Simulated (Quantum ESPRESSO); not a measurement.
# Al (Fm-3m) in Quantum ESPRESSO: further runs, part 2 of 2

Quantum ESPRESSO 7.5.

## 3. Equation of state, revPBE+D4

run.py reads:

```python
import numpy as np
from ase.calculators.espresso import Espresso, EspressoProfile
from ase.io import read

atoms = read('POSCAR')

input_data = {
    'control': {'calculation': 'scf', 'prefix': 'pwscf', 'outdir': './tmp', 'tprnfor': True, 'tstress': True, 'disk_io': 'nowf'},
    'system': {'ecutwfc': 40.0, 'nbnd': 6, 'input_dft': 'revpbe', 'occupations': 'smearing', 'smearing': 'fd', 'degauss': 0.00367493},
    'electrons': {'conv_thr': 2e-10, 'electron_maxstep': 120, 'mixing_beta': 0.5},
}
pseudopotentials = {'Al': 'Al.upf'}
profile = EspressoProfile(command='pw.x', pseudo_dir='pseudo')
dft = Espresso(profile=profile, input_data=input_data, pseudopotentials=pseudopotentials, kpts=(11, 11, 11), koffset=(0, 0, 0))
from ase.calculators.mixing import SumCalculator
from dftd4.ase import DFTD4
d4 = DFTD4(method='revpbe')
atoms.calc = SumCalculator([dft, d4])

from ase.eos import EquationOfState
from ase.units import GPa
cell, v, e = atoms.cell.copy(), [], []
for x in [0.94, 0.96, 0.98, 1.0, 1.02, 1.04, 1.06]:
    atoms.set_cell(cell * x ** (1 / 3), scale_atoms=True)
    v.append(atoms.get_volume() / len(atoms))
    e.append(atoms.get_potential_energy() / len(atoms))
    print(f'V {v[-1]:.6f} A^3/atom  E {e[-1]:.8f} eV/atom')
v0, e0, b0 = EquationOfState(v, e, eos='birchmurnaghan').fit()
print(f'V0 {v0:.5f} A^3/atom  E0 {e0:.6f} eV/atom  B0 {b0 / GPa:.2f} GPa')
```

POSCAR reads:

```
Al
1.0
    0.0000000000      2.0248050000      2.0248050000
    2.0248050000      0.0000000000      2.0248050000
    2.0248050000      2.0248050000      0.0000000000
Al
1
Direct
    0.0000000000      0.0000000000      0.0000000000
```

Potentials or basis: PseudoDojo 0.4.1 SR PBE standard.

Started as:

```console
$ OMP_NUM_THREADS=1 python run.py
```

The log of the run:

```text
<dir> UserWarning: The minimum volume of your fit is not in your volumes.  You may not have a minimum in your dataset!
  warnings.warn(
V 15.606570 A^3/atom  E -63.66294322 eV/atom
V 15.938625 A^3/atom  E -63.65866954 eV/atom
V 16.270679 A^3/atom  E -63.65094777 eV/atom
V 16.602734 A^3/atom  E -63.64015632 eV/atom
V 16.934789 A^3/atom  E -63.62662130 eV/atom
V 17.266843 A^3/atom  E -63.61065723 eV/atom
V 17.598898 A^3/atom  E -63.59256450 eV/atom
V0 15.40924 A^3/atom  E0 -63.663661 eV/atom  B0 93.48 GPa
```

espresso.pwi:

```text
&CONTROL
   calculation      = 'scf'
   tstress          = .true.
   tprnfor          = .true.
   outdir           = './tmp'
   prefix           = 'pwscf'
   disk_io          = 'nowf'
   pseudo_dir       = 'pseudo'
/
&SYSTEM
   nbnd             = 6
   ecutwfc          = 40.0
   occupations      = 'smearing'
   degauss          = 0.00367493
   smearing         = 'fd'
   input_dft        = 'revpbe'
   ntyp             = 1
   nat              = 1
   ibrav            = 0
/
&ELECTRONS
   electron_maxstep = 120
   conv_thr         = 2e-10
   mixing_beta      = 0.5
/
&IONS
/
&CELL
/
&FCP
/
&RISM
/
ATOMIC_SPECIES
Al 26.9815385 Al.upf

K_POINTS automatic
11 11 11  0 0 0

CELL_PARAMETERS angstrom
0.00000000000000 2.06451714090462 2.06451714090462
2.06451714090462 0.00000000000000 2.06451714090462
2.06451714090462 2.06451714090462 0.00000000000000

ATOMIC_POSITIONS angstrom
Al 0.0000000000 0.0000000000 0.0000000000
```

espresso.pwo:

```text
This program is part of the open-source Quantum ESPRESSO suite
     for quantum simulation of materials; please cite
         "P. Giannozzi et al., J. Phys.:Condens. Matter 21 395502 (2009);
         "P. Giannozzi et al., J. Phys.:Condens. Matter 29 465901 (2017);
         "P. Giannozzi et al., J. Chem. Phys. 152 154105 (2020);
     in publications or presentations arising from this work. More details at

Warning: card &CELL ignored
Warning: card &FCP ignored
Warning: card &RISM ignored

     IMPORTANT: XC functional enforced from input :
     Exchange-correlation= REVPBE
                           (   1   4   4   4   0   0   0)
     Any further DFT definition will be discarded
     Please, verify this is what you really want

     Message from routine setup:
     using ibrav=0 with symmetry is DISCOURAGED, use correct ibrav instead

     G-vector sticks info
     --------------------
     sticks:   dense  smooth     PW     G-vecs:    dense   smooth      PW
     Sum         337     337    121                 4015     4015     821

     Using Slab Decomposition

     bravais-lattice index     =            0
     lattice parameter (alat)  =       5.5174  a.u.
     unit-cell volume          =     118.7633 (a.u.)^3
     number of atoms/cell      =            1
     number of atomic types    =            1
     number of electrons       =         3.00
     number of Kohn-Sham states=            6
     kinetic-energy cutoff     =      40.0000  Ry
     charge density cutoff     =     160.0000  Ry
     scf convergence threshold =      2.0E-10
     mixing beta               =       0.5000
     number of iterations used =            8  plain     mixing
     Exchange-correlation= REVPBE
                           (   1   4   4   4   0   0   0)

[... 93 lines left out ...]

     Dense  grid:     4015 G-vectors     FFT dimensions: (  24,  24,  24)

     Initial potential from superposition of free atoms

     starting charge       2.9976, renormalised to       3.0000
     Starting wfcs are    4 randomized atomic wfcs +    2 random wfcs

     Self-consistent Calculation

     iteration #  1     ecut=    40.00 Ry     beta= 0.50
     Davidson diagonalization with overlap
     ethr =  1.00E-02,  avg # of iterations =  6.2

     Threshold (ethr) on eigenvalues was too large:
     Diagonalizing with lowered threshold

     Davidson diagonalization with overlap
     ethr =  1.95E-04,  avg # of iterations =  3.7

     total energy              =      -4.63527311 Ry
     estimated scf accuracy    <       0.00574378 Ry
[... 32 lines left out ...]
     iteration #  6     ecut=    40.00 Ry     beta= 0.50
     Davidson diagonalization with overlap
     ethr =  2.25E-11,  avg # of iterations =  2.1

     End of self-consistent calculation

          k = 0.0000 0.0000 0.0000 (   531 PWs)   bands (ev):

    -3.4165  19.5407  19.5407  20.5532  20.5532  20.5532

          k = 0.0643 0.0643-0.0643 (   531 PWs)   bands (ev):
[... 215 lines left out ...]
          k = 0.0000-0.3857 0.6428 (   507 PWs)   bands (ev):

     5.9727   6.2329   7.4983   9.2560  20.6499  23.2843

     the Fermi energy is     7.3005 ev

!    total energy              =      -4.63501019 Ry
     estimated scf accuracy    <          7.0E-11 Ry
     smearing contrib. (-TS)   =      -0.00030349 Ry
     internal energy E=F+TS    =      -4.63470671 Ry

     The total energy is F=E-TS. E is the sum of the following terms:
     one-electron contribution =       2.78047661 Ry
     hartree contribution      =       0.00694506 Ry
     xc contribution           =      -2.13376322 Ry
     ewald contribution        =      -5.28836515 Ry

     convergence has been achieved in   6 iterations

     Forces acting on atoms (cartesian axes, Ry/au):

     atom    1 type  1   force =     0.00000000    0.00000000    0.00000000

     Total force =     0.000000     Total SCF correction =     0.000000

     Computing stress (Cartesian axis) and pressure

          total   stress  (Ry/bohr**3)                   (kbar)     P=      -44.87
  -0.00030500   0.00000000   0.00000000          -44.87        0.00        0.00
   0.00000000  -0.00030500   0.00000000            0.00      -44.87        0.00
   0.00000000   0.00000000  -0.00030500            0.00        0.00      -44.87

=------------------------------------------------------------------------------=
   JOB DONE.
=------------------------------------------------------------------------------=
```

Results:

* Equilibrium volume: 15.41 Å³/atom (rough: see the caveat)
* Bulk modulus: 93 GPa (rough)

Energy against volume, from the lowest point:
```tsv
volume (Å³/atom)	energy (meV/atom)
15.607	0.00
15.939	4.27
16.271	12.00
16.603	22.79
16.935	36.32
17.267	52.29
17.599	70.38
```

Caveat: the potentials were made for another functional, which shifts forces and pressure; the minimum lies near or beyond the end of the volumes run.
